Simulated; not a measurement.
# KY3F10: field gradients at two levels of theory

Cell: a computed structure from the Materials Project (it need not be an observed phase), atoms as given.

Space group Fm-3m (No. 225); a = 11.5305 Å.

| site | Wyckoff | site symmetry | x | y | z |
| --- | --- | --- | --- | --- | --- |
| K | 8c | -43m | 0.7500 | 0.7500 | 0.7500 |
| Y | 24e | 4m.m | 0.5000 | 0.5000 | 0.7599 |
| F9 | 32f | .3m | 0.6122 | 0.6122 | 0.8878 |
| F17 | 48i | m.m2 | 0.6659 | 0.6659 | 0.5000 |

One atom of each set is listed; the run and its k-mesh use a cell of 28 atoms with edges of 8.15, 8.15, 8.15 Å.

First run. Method: Kohn–Sham DFT, PBE, plane waves and PAW, scalar-relativistic, 420 eV cutoff, Γ-centred 4×4×4 k-points, Fermi–Dirac smearing 0.02 eV.

| site | V_zz (10²¹ V/m²) | η |
| --- | --- | --- |
| Y | 4.00 | 0.00 |
| F9 | -2.13 | 0.00 |
| F17 | 5.19 | 0.30 |

Second run. The same atoms and settings, except that the functional is r2SCAN and the cutoff is 500 eV.

Q: Given the first result, estimate the second.

A: 

```
site   V_zz     η  change of V_zz
   Y   4.23  0.00           +0.23
  F9  -1.96  0.00           +0.17
 F17   4.85  0.32           -0.34
```

The largest change of V_zz is on F17, from 5.19 to 4.85. In per cent, |V_zz| changes by +6 on Y, -8 to -7 on F (all sites that start above 0.5). Sites without a gradient aren't listed.

Without spin–orbit coupling (the program notes it for Y) the gradients can shift by some per cent, and by up to a factor of two, as the program warns.

Of two timed runs behind this (inputs of 28 atoms), the shorter needed 86 s of wall time and the longer 2.7 min, on one thread of Arm Neoverse N1. Launch command: `dft run input.yaml --threads 1 --pin off --max-ram 2560MiB --backend cpu --events-out ev --progress --plain --runs-dir out`. The hosts were shared with other jobs. The program was a development build.
